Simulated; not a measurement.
## Na$_{2}$Te, relaxation

Run with:

```bash
dft run input.yaml --threads 1 --pin off --max-ram 2560MiB --backend cpu --events-out ev --progress --plain --runs-dir out
```

input.yaml:

```yaml
crystal:
  lattice:
    - [0.0, 3.641186, 3.641186]
    - [3.641186, 0.0, 3.641186]
    - [3.641186, 3.641186, 0.0]
  atoms:
    - { symbol: Na, position: [0.25, 0.25, 0.25] }
    - { symbol: Na, position: [0.75, 0.75, 0.75] }
    - { symbol: Te, position: [0.0, 0.0, 0.0] }
  symmetry: { tolerance: 0.0003 }
kpoints:
  mp_grid: { grid: [4, 4, 4], shift: [0, 0, 0] }
magnetization:
  spin_polarized: false
scf:
  occupations: { method: tetrahedron }
hamiltonian:
  pseudopotentials: { kind: paw }
  xc: r2scan
basis:
  ecutwfc: 500
  ecutrho_ratio: 9
output:
  forces: true
  stress: true
  eigenvalues: true
relax:
  max_steps: 40
  cell: {}
```

Origin of the cell: a database entry, scaled a little.

Output (shortened):

```
Warning: relax: with tetrahedron occupations the Hellmann–Feynman forces and the energy need not agree along the walk (scf.occupations.method in the input reference, under Limitations); prefe […]
Warning: output.forces, output.stress, relax.cell or npt_langevin: where a Kohn–Sham band that disperses or a degenerate level is filled in part under the method tetrahedron, the forces or th […]
band count auto-derived: 22 (N_el = 34.0; filled up to band 17; 21 by the electrons, moments and atoms)
Pseudopotentials: kind: paw
Pseudopotential: Na, paw, valence charge 9, recommended cutoff 500 eV (meta_gga), Na.paw
Pseudopotential: Te, paw, valence charge 16, recommended cutoff 500 eV (meta_gga), Te.paw
Functional definition: r2SCAN
  exchange = r2scan_x(k0 = k0, k1 = k1, a1 = a1)
  correlation = r2scan_c
Crystal: 3 atoms, lattice volume = 96.551 Å³
Basis set: ecut = 500 eV, 2445 PW (Γ), exchange–correlation on 240×240×240 points (64 copies of the dense FFT grid, shifted against one another)
[… 10 lines left out …]
Initial density: superposition of atomic densities (neutral atoms: chi_scale 0, normalization atom), corrected by the library's trained network
Functional: x = r2scan, c = r2scan; τ floored in thin density (d = 2e-4 eV/Å³)
SCF iter   1: F=—  HF=-9975.421736 eV  Δρ=6.05e-3  dr2=1.62e-2  dr2_τ=1.32e-3
SCF iter   2: F=—  HF=-9975.429043 eV  Δρ=1.41e-3  dr2=1.20e-3  dr2_τ=3.76e-4  defer=8
SCF iter   3: F=—  HF=-9975.429572 eV  Δρ=4.45e-4  dr2=9.58e-5  dr2_τ=1.39e-5  defer=8
SCF iter   4: F=—  HF=-9975.429677 eV  Δρ=8.35e-5  dr2=5.52e-6  dr2_τ=2.94e-7  defer=8
SCF iter   5: F=—  HF=-9975.429677 eV  Δρ=1.26e-5  dr2=2.15e-7  dr2_τ=7.32e-9  defer=8
SCF iter   6: F=—  HF=-9975.429679 eV  Δρ=1.70e-6  dr2=1.15e-9  dr2_τ=2.11e-10  defer=8
SCF iter   7: F=—  HF=-9975.429679 eV  Δρ=1.73e-7  dr2=3.17e-11  dr2_τ=1.84e-12  defer=8
SCF iter   8: F=-9975.429679 eV  HF=-9975.429679 eV  Δρ=2.37e-8  dr2=3.21e-13  dr2_τ=2.25e-14
relax step   1: F+E_penalty+E_count = -9975.429679 eV  Δ(F+E_penalty+E_count) = +0.000e0 eV  max|allowed force component| = 2.313e-18 eV/Å  Δτ_max = 0.0000 Å  P = -0.013 GPa  Ω = 96.551 Å³  (8 SCF iters, accepted)
relax step   2: F+E_penalty+E_count = -9975.429679 eV  Δ(F+E_penalty+E_count) = +0.000e0 eV  max|allowed force component| = 3.855e-18 eV/Å  Δτ_max = 0.0000 Å  P = -0.013 GPa  Ω = 96.551 Å³  stress off target by 1.29e-2 GPa […]
SCF 2 converged in 3 iterations: F = -9975.429679 eV  dr2 = 2.95e-12
basis re-selected at this cell: Δ(F+E_penalty+E_count) = +0.000e0 eV, ΔP = -0.000 GPa vs the last step (what re-selecting the basis moved, of the pressure what is left beyond the Pulay correc […]
SCF converged after 3 iterations
Stability not checked: this state was not tested for a lower state beside it, because cold or Methfessel-Paxton smearing, or corrected tetrahedra, fill the levels in a way that the test cannot read (fill_not_monotonic; […]
Free energy (F): -9975.429679 eV
Harris-Foulkes:  -9975.429679 eV  (|F-HF|=5.46e-12)
Internal energy: -9975.429679 eV  (E = F + TS)
E sigma→0 (E₀):  -9975.429679 eV
Fermi energy:    2.565915 eV
--- Per-component energies (eV) ---
  E_band       = -787.002277
  E_kinetic    = 422.823956
  E_local      = -4338.110305  (includes V_loc(G=0)·N_el)
  E_nonlocal   = -77.894440
  E_hartree    = 1955.530578
  E_xc         = -189.285397
  E_vxc        = -222.781463  (∫ρ·V_xc dr)
  E_paw        = -5222.763519  (= ΣΔE_a)
  E_vpaw       = -498.758129  (= ΣTr[D̂ρ^β])
  E_aug_tail   = 0.000001  (compensation charges beyond the density's cutoff)
  E_vtau       = 16.656894  (kinetic-family band-sum trace: ∫τ·v_τ [+ j·A + Jᵃ·Aᵃ] dr)
  E_ewald      = -2525.962873
  E_core_change = 0.232321  (= ΣΔE_core)
  E_smearing   = -0.000000  (= −TS)
  Σ components = -9975.429679   (vs F -9975.429679, Δ=0.00e0)
--- Forces (eV/Å), atoms counted from 1 ---
  atom   1  Na    -0.000000    -0.000000     0.000000
  atom   2  Na    -0.000000    -0.000000     0.000000
  atom   3  Te     0.000000    -0.000000     0.000000
  max |Σ_I F_I| component: 9.25e-18 eV/Å
--- Stress (GPa, compression-positive) ---
       -0.012893       0.000000       0.000000
       -0.000000      -0.012893       0.000000
        0.000000      -0.000000      -0.012893
  P = ⅓ Tr σ = -0.0129 GPa (-0.129 kbar)
--- Relaxed structure (1 steps of the walk, 1 accepted, 1 SCFs on fresh bases) ---
  F+E_penalty+E_count = -9975.429679 eV   max|allowed force component| = 3.855e-18 eV/Å   (the final SCF, on the basis selected at the relaxed cell)
  cell:  # Å, volume = 96.5514 Å³
    - [0.0, 3.641186, 3.641186]
    - [3.641186, 0.0, 3.641186]
    - [3.641186, 3.641186, 0.0]
  atoms:
    - { symbol: Na, position: [0.25, 0.25, 0.25] }
    - { symbol: Na, position: [0.750000, 0.750000, 0.750000] }
    - { symbol: Te, position: [0.0, 0.0, 0.0] }
```

Caveats: forces and stress under tetrahedra may miss the slope of the energy; no spin-orbit coupling, though heavy elements are present; the relaxation held the start's symmetry, so the end may be a saddle point.

Time: 14 s on 1 thread of Arm Neoverse V1 (shared host), peak memory 1.3 GiB, from the program's own first density.
